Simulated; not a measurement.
# SnP: strain energy, fitted

SnP, Fm-3m, a = 5.591 Å. The structure is a Materials Project entry; whether it is the stable form wasn't checked. The program: PBE, PAW, 420 eV, Γ-centred 10×10×8 mesh on 4 atoms, Gaussian smearing 0.10 eV; no spin polarisation. Series: strain along c alone, the other axes held, atoms fixed by symmetry; x is the strain in per cent. The axes a, b, c are those of the computed cell (3.954, 3.954, 5.591 Å), along [1 1 0], [-1 1 0], [0 0 1] of the cell named above. y is the free energy over the unstrained cell, V0 = 21.850 Å³/atom.

```tsv
x (%)	y (meV/atom)
-3.0	12.83
-2.0	5.65
-1.0	1.47
0.0	0.00
1.0	0.90
2.0	?
3.0	8.61
```

Question: Fit y = c2 x² + c3 x³ to the other rows, turn c2 into a modulus, and predict the missing energy.

Answer: Least squares on the rows shown. y = 1.197 x² − 0.07967 x³. In eV per unit strain² c2 is 11.97; this is C33 with relaxed ions (E = ½ C33 V0 ε²): 2 × 11.97 × 160.2 / (21.850) = 176 GPa. The unstrained cell keeps some stress along the strain, worth a slope of -0.23 meV/atom per %, which the form leaves out. With a term in x⁴ added, the coefficient of x² becomes 1.276, 7 % more, which shows how far this figure hangs on the form. At x = 2.0 the fit asked for gives 4.15 meV/atom. The run gave 3.86 meV/atom, so the fit is 0.29 meV/atom too high, within twice the rms miss on the fitted rows (0.17 meV/atom).

Run times: 7 of the runs behind this (PBE single point; inputs of 4 atoms) needed 9.5 to 15 s of wall time each (median 9.8 s), on one thread (processor not recorded). The program was a development build.
